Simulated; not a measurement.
# CrB4 (Immm): band structure with PBEsol

Aim: the band structure of CrB4 with PBEsol.

All numbers are computed with an electronic-structure code; they aren't measurements. Logs are shortened: lines on timing, memory, paths and dates and some standing lists are left out, and cuts for length are marked.

### Step 1. Starting point

The structure is orthorhombic, space group Immm (No. 71). The conventional cell has a = 2.872 Å, b = 4.748 Å, c = 5.486 Å, α = 90.00°, β = 90.00°, γ = 90.00°. Cr (site symmetry mmm) has 12 B at 2.10 to 2.22 Å as nearest neighbours. Around B (site symmetry m) lie 4 B at 1.71 to 1.85 Å.

### Step 2. Band structure, PBEsol, collinear spin, ferromagnetic start

Contents of input.yaml:

```yaml
crystal:
  lattice:
    - [-1.43585, 2.3741, 2.7428]
    - [1.43585, -2.3741, 2.7428]
    - [1.43585, 2.3741, -2.7428]
  atoms:
    - { symbol: Cr, position: [0.0, 0.0, 0.0], spin: 3.0 }
    - { symbol: B, position: [0.5374, 0.3441, 0.1933] }
    - { symbol: B, position: [0.4626, 0.6559, 0.8067] }
    - { symbol: B, position: [0.8492, 0.6559, 0.1933] }
    - { symbol: B, position: [0.1508, 0.3441, 0.8067] }
hamiltonian:
  xc: pbesol
  pseudopotentials: { kind: paw }
magnetization:
  spin_polarized: true
kpoints:
  mp_grid: { grid: [11, 11, 11] }
  band_path:
    path:
      - [[0.0, 0.0, 0.0], [-0.318512509, 0.318512509, 0.318512509], [-0.2558176696, 0.2558176696, 0.3812073484], [0.0, 0.0, 0.5], [0.25, 0.25, 0.25], [0.0, 0.5, 0.0], [0.318512509, 0.681487491, -0.318512509], [0.5, 0.5, -0.5], [0.0, 0.0, 0.0], [0.4373051606, -0.4373051606, 0.4373051606], [0.5, 0.0, 0.0], [0.25, 0.25, 0.25]]
      - [[0.2558176696, -0.2558176696, 0.6187926516], [0.4373051606, -0.4373051606, 0.4373051606]]
      - [[0.5626948394, 0.4373051606, -0.4373051606], [0.5, 0.5, -0.5]]
    npoints: 14
scf:
  occupations: { method: fermi_dirac, width: 0.05 }
  n_extra_bands: 12
output:
  forces: true
  stress: true
  eigenvalues: true
  fatbands: true
```

Potentials or basis: built-in PAW.

The run is started by

```
$ dft run input.yaml --threads 2 --pin off --max-ram 5632MiB --backend cpu --events-out ev --progress --plain --runs-dir out
```

Standard output:

```text
Warning: RAYON_NUM_THREADS=2 ignored (pool sized by the plan → 2); use --threads N
scf.n_extra_bands = 12 over 13 filled bands (N_el = 26.0): the run solves 25 bands
Engine: dft, x86_64-unknown-linux-gnu
Pseudopotentials: kind: paw
Pseudopotential: Cr, paw, valence charge 14, recommended cutoff 420 eV (normal), Cr.paw
Pseudopotential: B, paw, valence charge 3, recommended cutoff 420 eV (normal), B.paw
Functional definition: PBEsol
  exchange = pbesol_x
  correlation = pbesol_c
Crystal: 5 atoms, lattice volume = 37.399 Å³
Basis set: ecut = 420 eV, 747 PW (Γ), exchange–correlation on 54×54×54 points (8 copies of the dense FFT grid, shifted against one another)
Bands: 25, of which v1, the nominal top of the filled ones, is band 13 counted from 1 (12 counted from 0)
Symmetry: 8 space group operations
Space group: Immm (ITA 71), of the structure as read, at distance tolerance 3.3e-5 Å
Magnetic group: BNS 71.533 (UNI 631), of the structure as read, at distance tolerance 3.3e-5 Å
k-points: 216 of 1331
Non-local potential: Cr, projectors of the file, l = 0: 3, l = 1: 2, l = 2: 3, l = 3: 1
Non-local potential: B, projectors of the file, l = 0: 2, l = 1: 2, l = 2: 1
PAW form: soft (Blöchl's): semilocal exchange-correlation on the pseudo side does not see the compensation charge
PAW frozen core: Cr, regenerated for the run's functional, and the local potential with it (the file was generated under x = pbe(κ = 0.804, μ = 0.2195149727645171), c = pbe(β = 0.06672455060314922))
PAW frozen core: B, regenerated for the run's functional, and the local potential with it (the file was generated under x = pbe(κ = 0.804, μ = 0.2195149727645171), c = pbe(β = 0.06672455060314922))
PAW one-centre angular grid: Cr, 590 points (default); XC on 64 Gauss nodes
PAW one-centre angular grid: B, 110 points (default); XC on 64 Gauss nodes
Initial density: superposition of atomic densities (chi_scale 0.1, normalization cell)
Starting moments: Σ|m| = 3 μB on 1 of 5 sites
Initial wavefunctions: pseudopotential atomic-orbital guess
Functional: x = pbesol(κ = 0.804, μ = 0.12345679012345678), c = pbesol(β = 0.046)
SCF iter   1: F=—  HF=-3968.975157 eV  |F-HF|=—  |Δ(HF+E_count)|=         —  Δρ=2.38e-1 (↑2.38e-1 ↓5.81e-2)  dr2=2.39e1  dr2_m=5.61e0  M=0.079 μB ∫|m|=0.188 μB  β_m=0.30  ethr=3.10e-3  ⟨swp⟩=5.7  Hψ=46452  notcnv=0  defer=145
Mixer restart at iter 1: flushing history
preconditioner: auto → Kerker (q_TF=auto, 2.568 Å⁻¹)  [metal: Δε(μ)=0.000 eV  Ē_g=13.674 eV  σ=0.050 eV  W_gap=0.00  n_scr=14 (ndim 8)  ℏωp=25.8 eV  f_vac=0.000  D(μ)=0.62/eV (n_scr^D=0)]
spin=Collinear: Kerker preconditioning applied to the charge; magnetization (m = ρ↑ − ρ↓) channel mixes plain (no charge-response kernel on spin).
SCF iter   2: F=—  HF=-3963.456495 eV  |F-HF|=—  |Δ(HF+E_count)|=    5.52e0  Δρ=1.35e-1 (↑1.35e-1 ↓5.72e-2)  dr2=5.84e0  dr2_m=2.68e0  M=0.088 μB ∫|m|=0.213 μB  β_m=0.48  ethr=3.10e-3  ⟨swp⟩=3.0  Hψ=26083  notcnv=0  defer=1853
SCF iter   3: F=—  HF=-3961.120503 eV  |F-HF|=—  |Δ(HF+E_count)|=    2.34e0  Δρ=4.56e-2 (↑2.11e-2 ↓4.56e-2)  dr2=3.82e-1  dr2_m=2.98e-1  M=0.032 μB ∫|m|=0.122 μB  β_m=0.74  ethr=3.10e-3  ⟨swp⟩=3.1  Hψ=23114  notcnv=0  defer=1896
SCF iter   4: F=—  HF=-3961.590109 eV  |F-HF|=—  |Δ(HF+E_count)|=   4.70e-1  Δρ=5.28e-3 (↑5.28e-3 ↓4.47e-3)  dr2=3.87e-2  dr2_m=1.86e-3  M=0.002 μB ∫|m|=0.020 μB  β_m=0.87  ethr=1.47e-3  ⟨swp⟩=2.3  Hψ=23274  notcnv=0  defer=1657
SCF iter   5: F=—  HF=-3961.571095 eV  |F-HF|=—  |Δ(HF+E_count)|=   1.90e-2  Δρ=6.27e-3 (↑3.86e-3 ↓6.27e-3)  dr2=5.19e-2  dr2_m=5.52e-4  M=0.001 μB ∫|m|=0.010 μB  β_m=0.91  ethr=1.49e-4  ⟨swp⟩=2.0  Hψ=20493  notcnv=0  defer=1689
SCF iter   6: F=—  HF=-3961.560533 eV  |F-HF|=—  |Δ(HF+E_count)|=   1.06e-2  Δρ=4.06e-3 (↑3.88e-3 ↓4.06e-3)  dr2=2.46e-2  dr2_m=3.01e-6  M=-0.000 μB ∫|m|=0.001 μB  β_m=0.96  ethr=1.49e-4  ⟨swp⟩=2.0  Hψ=19363  notcnv=0  defer=1689
SCF iter   7: F=—  HF=-3961.561507 eV  |F-HF|=—  |Δ(HF+E_count)|=   9.74e-4  Δρ=1.74e-3 (↑1.74e-3 ↓1.66e-3)  dr2=4.28e-3  dr2_m=1.84e-6  M=-0.000 μB ∫|m|=0.001 μB  β_m=0.98  ethr=9.44e-5  ⟨swp⟩=2.0  Hψ=17371  notcnv=0  defer=1722
SCF iter   8: F=—  HF=-3961.561462 eV  |F-HF|=—  |Δ(HF+E_count)|=   4.44e-5  Δρ=5.37e-4 (↑5.09e-4 ↓5.37e-4)  dr2=4.41e-4  dr2_m=1.22e-7  M=-0.000 μB ∫|m|=0.000 μB  β_m=0.99  ethr=1.65e-5  ⟨swp⟩=2.2  Hψ=13798  notcnv=0  defer=1759
SCF iter   9: F=—  HF=-3961.561433 eV  |F-HF|=—  |Δ(HF+E_count)|=   2.99e-5  Δρ=4.14e-5 (↑3.17e-5 ↓4.14e-5)  dr2=1.91e-6  dr2_m=1.20e-8  M=-0.000 μB ∫|m|=0.000 μB  β_m=0.98  ethr=1.70e-6  ⟨swp⟩=2.3  Hψ=13955  notcnv=0  defer=1761
SCF iter  10: F=—  HF=-3961.561429 eV  |F-HF|=—  |Δ(HF+E_count)|=   3.06e-6  Δρ=1.29e-5 (↑1.29e-5 ↓9.29e-6)  dr2=2.65e-7  dr2_m=1.19e-9  M=-0.000 μB ∫|m|=0.000 μB  β_m=0.99  ethr=7.33e-9  ⟨swp⟩=2.6  Hψ=16118  notcnv=0  defer=1761
SCF iter  11: F=—  HF=-3961.561429 eV  |F-HF|=—  |Δ(HF+E_count)|=   1.78e-9  Δρ=3.79e-6 (↑3.79e-6 ↓1.92e-6)  dr2=1.63e-8  dr2_m=3.40e-10  M=-0.000 μB ∫|m|=0.000 μB  β_m=1.00  ethr=1.02e-9  ⟨swp⟩=1.1  Hψ=10961  notcnv=0  defer=1761
SCF iter  12: F=—  HF=-3961.561429 eV  |F-HF|=—  |Δ(HF+E_count)|=   1.32e-9  Δρ=1.22e-6 (↑1.13e-6 ↓1.22e-6)  dr2=2.65e-9  dr2_m=6.37e-13  M=-0.000 μB ∫|m|=0.000 μB  β_m=1.00  ethr=6.25e-11  ⟨swp⟩=2.5  Hψ=14753  notcnv=0  defer=1761
SCF iter  13: F=-3961.561429 eV  HF=-3961.561429 eV  |F-HF|=7.46e-10  |Δ(HF+E_count)|=  8.28e-11  Δρ=6.77e-7 (↑6.08e-7 ↓6.77e-7)  dr2=7.80e-10  dr2_m=4.42e-13  M=-0.000 μB ∫|m|=0.000 μB  ethr=1.02e-11  ⟨swp⟩=6.3  Hψ=41494  notcnv=0
SCF 1 converged in 13 iterations: F = -3961.561429 eV  dr2 = 7.80e-10
WARN: the starting moments were not kept: the SCF closed with an absolute magnetisation of 6.7e-7 μB, where they sum to 3 μB in size (1 site). That is at most 0.1 of that sum. Measured as dr2_m measures the in/out step, that magnetisation stands 1.8e-13 eV from none, at or under the dr2_threshold of 1.0e-7 eV: it is no larger than a step whose dr2_m would equal this threshold. The system may hold no moment; this SCF shows only that its start led to no more than that. To try another start: raise the starting moments (crystal.atoms[].spin, magnetization.per_species, magnetization.initial_magnetization, or on a non-collinear deck that types none of these the spinor_matrix: blocks that start its atoms; where the total moment is fixed, keep their sum and leave initial_magnetization as it is; typed ones take the place of any that the run laid by itself, positive ones on a crystal's lanthanoids without a Hubbard term where scf.initial_density.shell_occupations: [] is typed) or, if the notice of its spin-set hold's release reads "site moments contracting" or "site moments show no strong build", lengthen the hold (scf.mixing.spin_hold: { on: { confirm: 4 } }). Each may lead to a state that holds a moment. A second SCF, from the converged charge density, with the starting moments and any scf.initial_density.shell_occupations laid on it anew, would have followed, and was not run: the deck does not ask for one (magnetization.retry_lost_moments is false, the default). To let it run, set magnetization.retry_lost_moments: true and run the deck again, where that key's refused combinations let it; where memory then withholds it, that run's warning says so.
NSCF: frozen V_eff on 185 k-points
SCF converged after 13 iterations
Magnetization: -0.0000 μB (13.0000 up, 13.0000 down)
Absolute magnetization: 0.0000 μB (∫|ρ↑−ρ↓|, with the PAW one-centre terms)
Spin contamination: 0.0000 ħ² per cell (⟨S²⟩ above its minimum at these occupations)
Per-site moments (μB) at R_I (Å): [(-3.494790962783999e-7, 0.8658001840691097), (3.588821286816706e-8, 0.705544158), (3.588821285002208e-8, 0.705544158), (3.58882129303823e-8, 0.705544158), (3.588821290906284e-8, 0.705544158)]
Free energy (F): -3961.561429 eV
Harris-Foulkes:  -3961.561429 eV  (|F-HF|=7.46e-10)
Internal energy: -3961.557655 eV  (E = F + TS)
E sigma→0 (E₀):  -3961.559542 eV
Entropy (-TS):   -0.003774 eV (-0.755 meV/atom)
Fermi energy:    13.520282 eV
--- Per-component energies (eV) ---
  E_band       = -146.810777
  E_kinetic    = 541.620817
  E_local      = -1797.715053  (includes V_loc(G=0)·N_el)
  E_nonlocal   = 125.115076
  E_hartree    = 783.889095
  E_xc         = -269.332797
  E_vxc        = -333.707337  (∫ρ·V_xc dr)
  E_paw        = -1469.105854  (= ΣΔE_a)
  E_vpaw       = -249.904319  (= ΣTr[D̂ρ^β])
  E_aug_tail   = 0.000355  (compensation charges beyond the density's cutoff)
  E_ewald      = -1876.248138
  E_core_change = 0.218843  (= ΣΔE_core)
  E_smearing   = -0.003774  (= −TS)
  E_closure    = 0.000000  (closes the sum)
  Σ components = -3961.561429   (vs F -3961.561429, Δ=0.00e0)
--- Forces (eV/Å), atoms counted from 1 ---
  atom   1  Cr    -0.00000000    -0.00000000    -0.00000000
  atom   2  B      0.00000000     0.26816746    -0.39836524
  atom   3  B     -0.00000000    -0.26816746     0.39836524
  atom   4  B     -0.00000000     0.26816746     0.39836524
  atom   5  B      0.00000000    -0.26816746    -0.39836524
  max |Σ_I F_I| component: 5.55e-17 eV/Å
--- Stress (GPa, compression-positive) ---
      -10.814704       0.000000       0.000000
        0.000000      -6.610988      -0.000000
        0.000000      -0.000000      -4.304052
  P = ⅓ Tr σ = -7.2432 GPa (-72.432 kbar)
--- Band table (eV; the first three rows and the last of 432) ---
  k-point 0 ↑: bands = ["-57.8132", "-29.3260", "-29.3160", "-29.3071", "-0.9759", "5.5717", "7.6325", "8.4493", "8.6001", "9.0175", "10.9393", "11.2144", "12.7627", "16.7732", "17.5580", "17.6083", "17.9569", "18.4566", "18.4813", "19.6785", "20.9033", "24.0208", "24.9224", "27.0995", "28.1223"]
  k-point 1 ↑: bands = ["-57.8119", "-29.3301", "-29.3245", "-29.3061", "-0.8046", "5.5332", "7.2537", "8.6780", "8.6990", "9.3898", "10.8038", "10.8948", "12.5626", "16.4974", "17.0512", "17.1173", "17.4951", "18.7189", "18.9843", "19.9825", "21.8509", "24.0321", "25.2511", "27.1621", "27.8218"]
  k-point 2 ↑: bands = ["-57.8084", "-29.3677", "-29.3207", "-29.3034", "-0.3007", "5.4890", "6.6519", "8.8636", "9.3571", "9.7971", "10.0819", "10.3468", "12.2080", "15.6734", "16.2370", "16.8434", "17.0246", "18.9396", "19.8819", "20.1982", "23.7733", "24.2931", "25.4150", "27.2428", "27.9344"]
  k-point 215 ↓: bands = ["-57.8113", "-29.3332", "-29.3324", "-29.3187", "2.5840", "3.0015", "4.2343", "5.5736", "10.0041", "11.7655", "12.1353", "12.2609", "13.3777", "14.1312", "14.2415", "16.1947", "16.5524", "22.2724", "23.1544", "23.2979", "23.8487", "24.7013", "25.4831", "25.8541", "26.8149"]
```

It took 28 s on 2 threads of Intel Xeon Platinum 8488C (Sapphire Rapids), shared host; peak memory 0.6 GiB.

What came out:

```
Free energy            : -3961.5614 eV
Pressure               : -7.2 GPa
Largest force          : 0.480 eV/Å
Band gap on the k mesh : none (metal or under the smearing width)
Net moment             : 0.00 μB per cell
Absolute moment        : 0.00 μB per cell
```

Forces in eV/Å, atoms in the order of the input:
```
Cr   0.000  0.000  0.000
B    0.000  0.268 -0.398
B    0.000 -0.268  0.398
B    0.000  0.268  0.398
B    0.000 -0.268 -0.398
```

Stress tensor (GPa, compression positive):
```
-10.81   0.00   0.00
  0.00  -6.61   0.00
  0.00   0.00  -4.30
```

Levels at the corners of the path, in eV from the Fermi level:
Spin up:
```
point  band 10  band 11  band 12  band 13  band 14  band 15  band 16  band 17
    Γ    -4.50    -2.58    -2.31    -0.76     3.25     4.04     4.09     4.44
    X    -3.68    -3.15    -2.06    -0.33     1.06     1.77     2.39     2.65
    L    -3.85    -3.17    -1.92    -0.32     1.07     1.64     2.50     2.64
    T    -4.51    -4.39    -1.68    -0.51     0.91     1.56     2.88     4.49
    W    -3.98    -3.29    -2.73    -1.19     1.39     1.42     3.15     4.21
    R    -4.53    -3.98    -3.61    -1.85     1.49     2.89     2.92     3.42
   X1    -3.68    -3.15    -2.06    -0.33     1.06     1.77     2.39     2.65
    Z    -2.25    -1.67    -0.71     0.04     0.08     0.69     2.99     3.00
    Γ    -4.50    -2.58    -2.31    -0.76     3.25     4.04     4.09     4.44
    Y    -2.38    -1.69    -0.47    -0.28    -0.06     1.11     2.90     3.06
    S    -3.01    -2.79    -1.98    -0.15     0.23     2.66     3.63     3.84
    W    -3.98    -3.29    -2.73    -1.19     1.39     1.42     3.15     4.21
   L1    -3.85    -3.17    -1.92    -0.32     1.07     1.64     2.50     2.64
    Y    -2.38    -1.69    -0.47    -0.28    -0.06     1.11     2.90     3.06
   Y1    -2.38    -1.69    -0.47    -0.28    -0.06     1.11     2.90     3.06
    Z    -2.25    -1.67    -0.71     0.04     0.08     0.69     2.99     3.00
```
Spin down:
```csv
point,band 11,band 12,band 13,band 14,band 15,band 16
Γ,-2.58,-2.31,-0.76,3.25,4.04,4.09
X,-3.15,-2.06,-0.33,1.06,1.77,2.39
L,-3.17,-1.92,-0.32,1.07,1.64,2.50
T,-4.39,-1.68,-0.51,0.91,1.56,2.88
W,-3.29,-2.73,-1.19,1.39,1.42,3.15
R,-3.98,-3.61,-1.85,1.49,2.89,2.92
X1,-3.15,-2.06,-0.33,1.06,1.77,2.39
Z,-1.67,-0.71,0.04,0.08,0.69,2.99
Γ,-2.58,-2.31,-0.76,3.25,4.04,4.09
Y,-1.69,-0.47,-0.28,-0.06,1.11,2.90
S,-2.79,-1.98,-0.15,0.23,2.66,3.63
W,-3.29,-2.73,-1.19,1.39,1.42,3.15
L1,-3.17,-1.92,-0.32,1.07,1.64,2.50
Y,-1.69,-0.47,-0.28,-0.06,1.11,2.90
Y1,-1.69,-0.47,-0.28,-0.06,1.11,2.90
Z,-1.67,-0.71,0.04,0.08,0.69,2.99
```

Caveat: the starting moments collapsed, and a magnetic state may lie lower; the PAW data sets come from PBE, with cores solved anew for the run's functional, which leaves a small shift of forces and pressure; the starting moments weren't kept.

### Step 3. For comparison

An earlier run on the cell as given: functional PBEsol; potentials or basis built-in PAW; cutoff 420 eV (not typed: the program's choice for these potentials); k mesh 11 × 11 × 11; occupations fermi-dirac, width 0.05 eV; collinear spin, ferromagnetic start; starting moments [3.0, 0.0, 0.0, 0.0, 0.0] μB.

- Pressure: -7.2 GPa
- Largest force: 0.480 eV/Å
- Band gap on the k mesh: none (metal or under the smearing width)
- Net moment: 0.00 μB per cell
- Absolute moment: 0.00 μB per cell
